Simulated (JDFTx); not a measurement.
Here is a JDFTx 1.7.0 (patched build) calculation.

PbI2.in

```
lattice Hexagonal 8.6077024977 13.1846191715
coords-type Lattice
ion Pb     0.0000000000     0.0000000000     0.0000000000 1
ion I      0.6666666667     0.3333333333     0.7350000000 1
ion I      0.3333333333     0.6666666667     0.2650000000 1

ion-species pseudo/Pb.upf
ion-species pseudo/I.upf
elec-cutoff 35 280
elec-ex-corr lda-PW
kpoint-folding 7 7 4
elec-smearing Fermi 0.0018374661
elec-n-bands 21
electronic-SCF nIterations 100 energyDiffThreshold 1e-09
electronic-minimize nIterations 30 energyDiffThreshold 1e-7
converge-empty-states yes
forces-output-coords Cartesian

dump-name run.$VAR
dump End Ecomponents EigStats BandEigs Kpoints Forces Stress ElecDensity
```

Potentials or basis: PseudoDojo-SR-LDA-0.4.1-standard with smoothed tails.

Run with:

```console
$ jdftx -c 1 -i PbI2.in -o PbI2.out
```

Problem. What does it give for the band gap on the k mesh?

Solution. 2.04 eV, direct.

Problem. Estimate the largest force.

Solution. 0.066 eV/Å.

Problem. What does it give for the Loewdin charges?

Solution. Pb +0.28; I -0.11 e.

Stress tensor (GPa, compression positive):
```
-1.07  0.00  0.00
 0.00 -1.07  0.00
 0.00  0.00 -0.99
```

Caveat: the empty levels aren't tightly converged; spin-orbit coupling is left out, which as a rule narrows the gap of such compounds by several tenths of an eV; an odd mesh through Γ misses points on the zone boundary, where band edges often lie. A hybrid or GW would open this gap; LDA tends to underestimate it.

Time and hardware: a run of the LDA single point behind this (3 atoms in its input) took 4 min (wall time) on one thread of Arm Neoverse V1. The host was shared, so the time is rough.
